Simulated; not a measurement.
# Te2Mo (P6_3/mmc): settings compared

Aim: see how the results for Te2Mo move with the level of theory and the settings. Levels: exchange-only PBE, revPBE, PBE. Tasks: relaxation of cell and atoms, single point.

Everything below comes from runs of the program. Logs are shortened: lines on timing, memory, paths and dates and some standing lists are left out, and cuts for length are marked.

### 1 The structure

Symmetry: P6_3/mmc, No. 194, hexagonal system. The conventional cell has a = 3.518 Å, b = 3.518 Å, c = 13.974 Å, α = 90.00°, β = 90.00°, γ = 120.00°. Te (site symmetry 3m) is surrounded by 3 Mo at 2.72 Å. Mo (site symmetry -6m2) has 6 Te at 2.72 Å as nearest neighbours.

### 2 Relaxation of cell and atoms, exchange-only PBE

Contents of input.yaml:

```yaml
crystal:
  lattice:
    - [3.5182, 0.0, 0.0]
    - [-1.7591, 3.0468505756, 0.0]
    - [0.0, 0.0, 13.9736]
  atoms:
    - { symbol: Te, position: [0.6666666667, 0.3333333333, 0.379] }
    - { symbol: Te, position: [0.3333333333, 0.6666666667, 0.879] }
    - { symbol: Te, position: [0.6666666667, 0.3333333333, 0.121] }
    - { symbol: Te, position: [0.3333333333, 0.6666666667, 0.621] }
    - { symbol: Mo, position: [0.6666666667, 0.3333333333, 0.75] }
    - { symbol: Mo, position: [0.3333333333, 0.6666666667, 0.25] }
hamiltonian:
  xc: { exchange: pbe, correlation: none }
  pseudopotentials: { kind: paw }
kpoints:
  mp_grid: { grid: [9, 9, 2] }
scf:
  occupations: { method: fermi_dirac, width: 0.05 }
output:
  forces: true
  stress: true
  write_density: true
  write_potential: true
  elf: true
  volumetric_format: npy
relax:
  f_tol: 0.01
  max_steps: 40
  cell: { stress_tol: 0.05 }
```

Potentials or basis: built-in PAW.

Command:

```
$ dft run input.yaml --threads 2 --pin off --max-ram 5120MiB --backend cpu --events-out ev --progress --plain --runs-dir out
```

The log of the run:

```text
Warning: RAYON_NUM_THREADS=2 ignored (pool sized by the plan → 2); use --threads N
Engine: dft, aarch64-unknown-linux-gnu
Pseudopotentials: kind: paw
Pseudopotential: Te, paw, valence charge 16, recommended cutoff 420 eV (normal), Te.paw
Pseudopotential: Mo, paw, valence charge 14, recommended cutoff 420 eV (normal), Mo.paw
Functional definition: unnamed
  exchange = pbe_x
  correlation = 0
Crystal: 6 atoms, lattice volume = 149.789 Å³
Basis set: ecut = 420 eV, 2909 PW (Γ), exchange–correlation on 48×48×192 points (8 copies of the dense FFT grid, shifted against one another)
Bands: 56, of which v1, the nominal top of the filled ones, is band 46 counted from 1 (45 counted from 0)
Symmetry: 24 space group operations
Space group: P63/mmc (ITA 194), of the structure as read, at distance tolerance 5.3e-5 Å
k-points: 24 of 162
Non-local potential: Te, projectors of the file, l = 0: 2, l = 1: 2, l = 2: 2, l = 3: 2
Non-local potential: Mo, projectors of the file, l = 0: 3, l = 1: 2, l = 2: 2, l = 3: 1
PAW form: soft (Blöchl's): semilocal exchange-correlation on the pseudo side does not see the compensation charge
PAW frozen core: Te, regenerated for the run's functional, and the local potential with it (the file was generated under x = pbe(κ = 0.804, μ = 0.2195149727645171), c = pbe(β = 0.06672455060314922))
PAW frozen core: Mo, regenerated for the run's functional, and the local potential with it (the file was generated under x = pbe(κ = 0.804, μ = 0.2195149727645171), c = pbe(β = 0.06672455060314922))
PAW one-centre angular grid: Te, 590 points (default); XC on 64 Gauss nodes
PAW one-centre angular grid: Mo, 590 points (default); XC on 64 Gauss nodes
Initial density: superposition of atomic densities (neutral atoms: chi_scale 0, normalization atom), corrected by the library's trained network
Initial wavefunctions: pseudopotential atomic-orbital guess
Functional: x = pbe(κ = 0.804, μ = 0.2195149727645171), c = none
SCF iter   1: F=—  HF=-37405.756844 eV  |F-HF|=—  |Δ(HF+E_count)|=         —  Δρ=8.03e-3  dr2=2.02e-1  ethr=1.77e-3  ⟨swp⟩=7.8  Hψ=5310  notcnv=0
preconditioner: auto → Resta (q_TF=auto, 2.515 Å⁻¹)  ε∞=6.9  [insulator: Δε(μ)=0.822 eV  Ē_g=7.499 eV  σ=0.050 eV  W_gap=1.00  n_scr=52 (ndim 8)  ℏωp=18.2 eV  f_vac=0.021  D(μ)=0.00/eV (n_scr^D=0)  ε∞_Penn≈6.9]
SCF iter   2: F=—  HF=-37405.748586 eV  |F-HF|=—  |Δ(HF+E_count)|=   8.26e-3  Δρ=4.68e-3  dr2=3.57e-2  ethr=2.20e-4  ⟨swp⟩=2.7  Hψ=1814  notcnv=0  defer=46
SCF iter   3: F=—  HF=-37405.747724 eV  |F-HF|=—  |Δ(HF+E_count)|=   8.62e-4  Δρ=2.55e-3  dr2=1.29e-2  ethr=3.88e-5  ⟨swp⟩=2.1  Hψ=1745  notcnv=0  defer=46
SCF iter   4: F=—  HF=-37405.749193 eV  |F-HF|=—  |Δ(HF+E_count)|=   1.47e-3  Δρ=7.17e-4  dr2=7.55e-4  ethr=1.40e-5  ⟨swp⟩=2.0  Hψ=1588  notcnv=0  defer=46
SCF iter   5: F=—  HF=-37405.749536 eV  |F-HF|=—  |Δ(HF+E_count)|=   3.43e-4  Δρ=1.33e-4  dr2=2.81e-5  ethr=8.21e-7  ⟨swp⟩=2.0  Hψ=1730  notcnv=0  defer=46
SCF iter   6: F=—  HF=-37405.749584 eV  |F-HF|=—  |Δ(HF+E_count)|=   4.86e-5  Δρ=2.73e-5  dr2=1.02e-6  ethr=3.05e-8  ⟨swp⟩=2.0  Hψ=1730  notcnv=0  defer=46
SCF iter   7: F=—  HF=-37405.749586 eV  |F-HF|=—  |Δ(HF+E_count)|=   1.48e-6  Δρ=8.61e-6  dr2=1.03e-7  ethr=1.09e-10  ⟨swp⟩=9.8  Hψ=9270  notcnv=0
SCF iter   8: F=-37405.749586 eV  HF=-37405.749586 eV  |F-HF|=7.87e-9  |Δ(HF+E_count)|=   8.89e-8  Δρ=2.02e-6  dr2=9.66e-9  ethr=1.09e-10  ⟨swp⟩=8.8  Hψ=7761  notcnv=0
SCF 1 converged in 8 iterations: F = -37405.749586 eV  dr2 = 9.66e-9
relax step   1: F+E_penalty+E_count = -37405.74958598 eV  Δ(F+E_penalty+E_count) = +0.000e0 eV  max|allowed force component| = 1.066e0 eV/Å  Δτ_max = 0.0000 Å  P = +16.902 GPa  Ω = 149.789 Å³  (8 SCF iters, dr2 threshold 1.00e-7 eV, accepted)
[... 257 lines left out ...]
WARN: The input density's exchange-correlation potential varies sharply where the density is thin. Do not read a vacuum level from v_tot or v_xc, or from such a field of the output density. On a cell that repeats whose density bears no net charge and no dipole along the vacuum's axis use v_es (v_loc + v_h of the components); under efield.dipole_correction with no amplitude use v_es + v_field, which holds any external_charges[].barrier, or the levels of the report's work_function block, which leave it out; under a non-zero efield.amplitude the vacuum is tilted and has no level; on a cell that repeats and bears such a dipole with no correction it is tilted too, and efield.dipole_correction with no amplitude gives each side of its ramp a level where efield: is served; in a cell that repeats whose density bears a net charge (total_charge, or a fill off its count) it is curved and has none; of a slab under crystal.periodic whose density bears no net charge use v_es, which has a level on each side, short of where the two are joined; of another it falls or rises all the way out and has none; of a slab beside external_charges read slab_vacuum_level instead, which it has where they leave it neutral. The grid or the basis barely resolves most such structure, and the values can differ between equally converged runs; as a rule a tighter scf.convergence.dr2_threshold does not remove it. Where the density itself ripples (under the LDA too) a higher basis.ecutwfc lessens it. The files hold the spikes' plane waves up to the density's cutoff. Files: v_tot and the like, and their columns of v_z.tsv (output.write_potential); v_xc and the like, and their columns of v_comp_z.tsv (output.write_potential_components); where files of the output density stand in their place, no point of their own thin density is over the threshold below, and this is of outcome.potential() and, of a run that writes arrays (npy), the arrays of these names. Measured: with its Gaussian average of σ = 0.25 Å subtracted twice, the exchange-correlation potential is over 0.1 eV at 615 of the grid points where the equally averaged density (valence and model cores) is under 1e-3 e/Å³, and 6.43 eV at the most among them, at an averaged density of 7.8e-4 e/Å³. See output.write_potential in the manual, Limitations
SCF converged after 10 iterations
Free energy (F): -37407.611333 eV
Harris-Foulkes:  -37407.611333 eV  (|F-HF|=4.37e-11)
Internal energy: -37407.611241 eV  (E = F + TS)
E sigma→0 (E₀):  -37407.611287 eV
Entropy (-TS):   -0.000091 eV (-0.015 meV/atom)
Fermi energy:    6.999565 eV
--- Per-component energies (eV) ---
  E_band       = -1633.984913
  E_kinetic    = 1591.922144
  E_local      = -16539.847401  (includes V_loc(G=0)·N_el)
  E_nonlocal   = -977.849592
  E_hartree    = 8405.839409
  E_xc         = -779.369108
  E_vxc        = -783.039473  (∫ρ·V_xc dr)
  E_paw        = -24704.323506  (= ΣΔE_a)
  E_vpaw       = -1736.848708  (= ΣTr[D̂ρ^β])
  E_aug_tail   = -0.000691  (compensation charges beyond the density's cutoff)
  E_ewald      = -4404.826396
  E_core_change = 0.843901  (= ΣΔE_core)
  E_smearing   = -0.000091  (= −TS)
  E_closure    = 0.000000  (closes the sum)
  Σ components = -37407.611333   (vs F -37407.611333, Δ=0.00e0)
--- Forces (eV/Å), atoms counted from 1 ---
  atom   1  Te     0.00000000    -0.00000000    -0.00400491
  atom   2  Te     0.00000000     0.00000000    -0.00400491
  atom   3  Te     0.00000000    -0.00000000     0.00400491
  atom   4  Te     0.00000000     0.00000000     0.00400491
  atom   5  Mo    -0.00000000    -0.00000000    -0.00000000
  atom   6  Mo    -0.00000000     0.00000000     0.00000000
  max |Σ_I F_I| component: 4.63e-18 eV/Å
--- Stress (GPa, compression-positive) ---
        0.024761      -0.000000      -0.000000
        0.000000       0.024761      -0.000000
       -0.000000      -0.000000      -0.007114
  P = ⅓ Tr σ = 0.0141 GPa (0.141 kbar)
--- Band table (eV; the first three rows and the last of 24) ---
  k-point 0: bands = ["-54.1749", "-54.1749", "-29.4498", "-29.4498", "-29.4498", "-29.4498", "-29.4424", "-29.4424", "-29.4424", "-29.4424", "-29.3978", "-29.3978", "-29.3978", "-29.3978", "-29.3896", "-29.3896", "-29.3896", "-29.3896", "-29.3770", "-29.3769", "-29.3700", "-29.3700", "-28.2243", "-28.2243", "-28.2243", "-28.2243", "-28.2186", "-28.2186", "-5.0400", "-5.0386", "-4.2499", "-4.2475", "2.4751", "2.5101", "5.0512", "5.0512", "5.0513", "5.0513", "5.3394", "5.5177", "5.7185", "5.7185", "5.7186", "5.7186", "6.5285", "6.6116", "8.9804", "8.9804", "8.9810", "8.9810", "9.1572", "9.1572", "9.1584", "9.1584", "10.0759", "10.8619"]
  k-point 1: bands = ["-54.1749", "-54.1749", "-29.4498", "-29.4498", "-29.4498", "-29.4498", "-29.4424", "-29.4424", "-29.4424", "-29.4424", "-29.3978", "-29.3978", "-29.3978", "-29.3978", "-29.3896", "-29.3896", "-29.3896", "-29.3896", "-29.3770", "-29.3770", "-29.3700", "-29.3700", "-28.2243", "-28.2243", "-28.2243", "-28.2243", "-28.2186", "-28.2186", "-5.0393", "-5.0393", "-4.2487", "-4.2487", "2.4924", "2.4924", "5.0513", "5.0513", "5.0513", "5.0513", "5.4244", "5.4244", "5.7185", "5.7185", "5.7185", "5.7185", "6.5742", "6.5742", "8.9807", "8.9807", "8.9807", "8.9807", "9.1578", "9.1578", "9.1578", "9.1578", "10.3653", "10.3653"]
  k-point 2: bands = ["-54.1746", "-54.1746", "-29.4489", "-29.4489", "-29.4486", "-29.4486", "-29.4433", "-29.4433", "-29.4415", "-29.4415", "-29.3984", "-29.3984", "-29.3978", "-29.3978", "-29.3912", "-29.3912", "-29.3897", "-29.3897", "-29.3766", "-29.3766", "-29.3695", "-29.3695", "-28.2311", "-28.2311", "-28.2254", "-28.2254", "-28.2150", "-28.2150", "-4.9225", "-4.9212", "-4.1698", "-4.1676", "2.6180", "2.6524", "4.7450", "4.7453", "5.0101", "5.0846", "5.1473", "5.1474", "5.5476", "5.5478", "5.8960", "5.9860", "6.4809", "6.5387", "8.5546", "8.5615", "8.5899", "8.6507", "8.9225", "8.9241", "9.1095", "9.1110", "10.4415", "11.0604"]
  k-point 23: bands = ["-54.1720", "-54.1720", "-29.4495", "-29.4495", "-29.4403", "-29.4403", "-29.4378", "-29.4378", "-29.4376", "-29.4376", "-29.4084", "-29.4084", "-29.4008", "-29.4008", "-29.3927", "-29.3927", "-29.3917", "-29.3917", "-29.3744", "-29.3744", "-29.3652", "-29.3652", "-28.2741", "-28.2741", "-28.2505", "-28.2505", "-28.1849", "-28.1849", "-3.6050", "-3.6050", "-3.2926", "-3.2926", "3.0401", "3.0401", "3.0521", "3.0521", "3.6307", "3.6307", "3.9954", "3.9954", "4.3262", "4.3262", "5.2168", "5.2168", "6.6254", "6.6254", "7.3484", "7.3484", "8.5486", "8.5486", "8.5713", "8.5713", "9.7473", "9.7473", "11.4980", "11.4980"]
--- Relaxed structure (16 steps of the walk, 15 accepted, 3 SCFs on fresh bases) ---
  F+E_penalty+E_count = -37407.61133260 eV   max|allowed force component| = 4.005e-3 eV/Å   (the final SCF, on the basis selected at the relaxed cell)
  cell:  # Å, volume = 250.7768 Å³
    - [3.810799703738005, -1.1074014896334664e-33, 0.0]
    - [-1.9053998518690025, 3.3002493521713245, 0.0]
    - [0.0, 0.0, 19.93996818141938]
  atoms:
    - { symbol: Te, position: [0.6666666666666665, 0.33333333333333326, 0.3416550823407412] }
    - { symbol: Te, position: [0.33333333333333326, 0.6666666666666665, 0.8416550823407414] }
    - { symbol: Te, position: [0.6666666666666665, 0.33333333333333326, 0.15834491765925873] }
    - { symbol: Te, position: [0.33333333333333326, 0.6666666666666665, 0.6583449176592585] }
    - { symbol: Mo, position: [0.6666666666666665, 0.33333333333333326, 0.75] }
    - { symbol: Mo, position: [0.33333333333333326, 0.6666666666666665, 0.25] }
```

Wall time 2.3 min (2 threads of Arm Neoverse V1, shared host); peak memory 0.69 GiB.

Results:

```
Free energy                            : -37407.6113 eV
Relaxed volume                         : 41.80 Å³/atom
Relaxed cell                           : a = 3.811 Å, b = 3.811 Å, c = 19.940 Å, α = 90.00°, β = 90.00°, γ = 120.00°
Space group after relaxing (to 0.05 Å) : P6_3/mmc (No. 194)
Energy gained by relaxing              : 310.3 meV/atom
Ionic steps                            : 18
Pressure after relaxing                : 0.0 GPa
Largest force after relaxing           : 0.004 eV/Å
Band gap on the k mesh                 : 0.72 eV, direct
```

Forces on the atoms (eV/Å):
```
Te   0.000  0.000 -0.004
Te   0.000  0.000 -0.004
Te   0.000  0.000  0.004
Te   0.000  0.000  0.004
Mo   0.000  0.000  0.000
Mo   0.000  0.000  0.000
```

The path:
```
step  energy change (eV)  largest force (eV/Å)  volume (Å³)
   1              0.0000                1.0658       149.79
   2             -1.1557                0.9035       171.31
   3             -1.5663                0.5152       189.96
   4             -1.7075                0.0613       195.77
   5             -1.7450                0.0233       203.56
   6             -1.7457                0.0030       205.06
   7             -1.7919                0.0037       205.06
   8             -1.8143                0.0194       210.58
   9             -1.8376                0.0275       219.44
  10             -1.8477                0.0102       228.18
  11             -1.8479                0.0007       232.51
  12             -1.8482                0.0061       231.27
  13             -1.8553                0.0060       231.27
  14             -1.8581                0.0003       237.80
  15             -1.8592                0.0206       246.08
  16             -1.8591                0.0044       249.38
  17             -1.8589                0.0038       250.78
  18             -1.8617                0.0040       250.78
```

Final structure:
```
Te Mo
1.0
     3.81080    0.00000    0.00000
    -1.90540    3.30025    0.00000
     0.00000    0.00000   19.93997
Te Mo
4 2
Cartesian
  1.9054 1.1001 6.8126
  0.0000 2.2002 16.7826
  1.9054 1.1001 3.1574
  0.0000 2.2002 13.1274
  1.9054 1.1001 14.9550
  0.0000 2.2002 4.9850
```

Caveat: the volume moved by over 15 %; odd divisions of the mesh miss points on the zone boundary, where band edges often lie, so the gap on the mesh can be too wide; the plane-wave basis is chosen anew once the cell has moved, so the energies of steps on either side of that aren't comparable; spin-orbit coupling is left out, which moves the levels of the heavy elements; the volume moved by +67 % from the deposited cell, more than functionals usually miss; the PAW data sets come from PBE, with cores solved anew for the run's functional, which leaves a small shift of forces and pressure. Zero-point motion and thermal expansion aren't in these numbers.

### 3 Relaxation of cell and atoms, revPBE

input.yaml: that of step 2 with these lines changed.

```diff
@@ -13,3 +13,3 @@
 hamiltonian:
-  xc: { exchange: pbe, correlation: none }
+  xc: revpbe
   pseudopotentials: { kind: paw }
@@ -22,6 +22,2 @@
   stress: true
-  write_density: true
-  write_potential: true
-  elf: true
-  volumetric_format: npy
 relax:
```

Potentials or basis: built-in PAW.

Command:

```
$ dft run input.yaml --threads 2 --pin off --max-ram 5120MiB --backend cpu --events-out ev --progress --plain --runs-dir out
```

Wall time 2.1 min (2 threads of Arm Neoverse V1, shared host); peak memory 0.62 GiB.

It converged, with:

```yaml
Free_energy: -37868.7837 eV
Relaxed_volume: 36.58 Å³/atom
Relaxed_cell: a = 3.581 Å, b = 3.581 Å, c = 19.764 Å, α = 90.00°, β = 90.00°, γ = 120.00°
Space_group_after_relaxing_to_0.05_Å: P6_3/mmc (No. 194)
Energy_gained_by_relaxing: 49.7 meV/atom
Ionic_steps: 21
Pressure_after_relaxing: 0.0 GPa
Band_gap_on_the_k_mesh: 1.03 eV
```

Forces in eV/Å, atoms in the order of the input:
```
Te   0.000  0.000 -0.003
Te   0.000  0.000 -0.003
Te   0.000  0.000  0.003
Te   0.000  0.000  0.003
Mo   0.000  0.000  0.000
Mo   0.000  0.000  0.000
```

Step by step:
| step | energy change (eV) | largest force (eV/Å) | volume (Å³) |
| --- | --- | --- | --- |
| 1 | 0.0000 | 0.2345 | 149.79 |
| 2 | -0.0699 | 0.4003 | 170.95 |
| 3 | -0.1866 | 0.0425 | 168.15 |
| 4 | -0.2130 | 0.0534 | 170.80 |
| 5 | -0.2265 | 0.0795 | 175.92 |
| 6 | -0.2304 | 0.0120 | 179.55 |
| 7 | -0.2307 | 0.0026 | 179.60 |
| 8 | -0.2502 | 0.0024 | 179.60 |
| 9 | -0.2623 | 0.0119 | 184.06 |
| 10 | -0.2754 | 0.0899 | 191.82 |
| 11 | -0.2837 | 0.0026 | 199.40 |
| 12 | -0.2832 | 0.0386 | 202.74 |
| 13 | -0.2838 | 0.0007 | 201.64 |
| 14 | -0.2907 | 0.0005 | 201.64 |
| 15 | -0.2933 | 0.0017 | 206.50 |
| 16 | -0.2948 | 0.0522 | 214.17 |
| 17 | -0.2951 | 0.0300 | 217.97 |
| 18 | -0.2947 | 0.0104 | 220.68 |
| 19 | -0.2950 | 0.0007 | 219.95 |
| 20 | -0.2951 | 0.0023 | 219.50 |
| 21 | -0.2981 | 0.0026 | 219.50 |

Final structure:
```
Te Mo
1.0
     3.58109    0.00000    0.00000
    -1.79054    3.10131    0.00000
     0.00000    0.00000   19.76397
Te Mo
4 2
Cartesian
  1.7905 1.0338 6.7490
  0.0000 2.0675 16.6310
  1.7905 1.0338 3.1330
  0.0000 2.0675 13.0150
  1.7905 1.0338 14.8230
  0.0000 2.0675 4.9410
```

Caveat: the volume moved by over 15 %; odd divisions of the mesh miss points on the zone boundary, where band edges often lie, so the gap on the mesh can be too wide; the plane-wave basis is chosen anew once the cell has moved, so the energies of steps on either side of that aren't comparable; spin-orbit coupling is left out, which moves the levels of the heavy elements; this functional lacks dispersion, which binds the layers, so the pressure and a relaxed spacing across them are unreliable, and here the layers came unbound; the volume moved by +47 % from the deposited cell, more than functionals usually miss; the PAW data sets come from PBE, with cores solved anew for the run's functional, which leaves a small shift of forces and pressure. Zero-point motion and thermal expansion aren't in these numbers.

(Part 1 of 2 ends here.)
